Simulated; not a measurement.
AgI (Iodargyrite): the effect of functional

AgI (Iodargyrite):

```
CELL_PARAMETERS angstrom
4.49630 0.00000 0.00000
-2.24815 3.89391 0.00000
0.00000 0.00000 7.36649
ATOMIC_POSITIONS crystal
I 0.33333 0.66667 0.50000
I 0.66667 0.33333 0.00000
Ag 0.33333 0.66667 0.13000
Ag 0.66667 0.33333 0.63000
```

The cell isn't the ideal one: volume scaled by 0.94.

Alike in all runs:

| Item | Value |
| --- | --- |
| Program | unnamed code |
| Task | single point |
| Potentials or basis | built-in PAW |
| k mesh | 7 × 7 × 4 |
| Occupations | fermi-dirac, width 0.05 eV |
| Spin | no spin polarisation |

```csv
functional,cutoff,gap on the mesh (eV),pressure (GPa)
PBEsol,420 eV (not typed: the program's choice for these potentials),?,?
r2SCAN,500 eV (not typed: the program's choice for these potentials),1.88,3.7
LDA,420 eV (not typed: the program's choice for these potentials),1.10,-0.3
```

Task: What does the run with functional PBEsol give?

Result: gap on the mesh 1.24 eV; pressure 1.5 GPa.

Caveats: odd divisions of the mesh miss points on the zone boundary, where band edges often lie, so the gap on the mesh can be too wide; spin-orbit coupling is left out, which moves the levels of the heavy elements; the PAW data sets come from PBE, with cores solved anew for the run's functional, which leaves a small shift of forces and pressure.

Runs at the PBE level aren't shown here.

Wall times with 4 atoms in the input: LDA single point, 6.3 s; PBEsol single point, 8.7 s; r2SCAN single point, 11 s. They ran on 2 threads of Intel Xeon at 2.7 GHz. Launch command: `dft run input.yaml --threads 2 --pin off --max-ram 5632MiB --backend cpu --events-out ev --progress --plain --runs-dir out`. The times give a sense of scale, and aren't a controlled comparison. The hosts were shared, and the program was a development build.
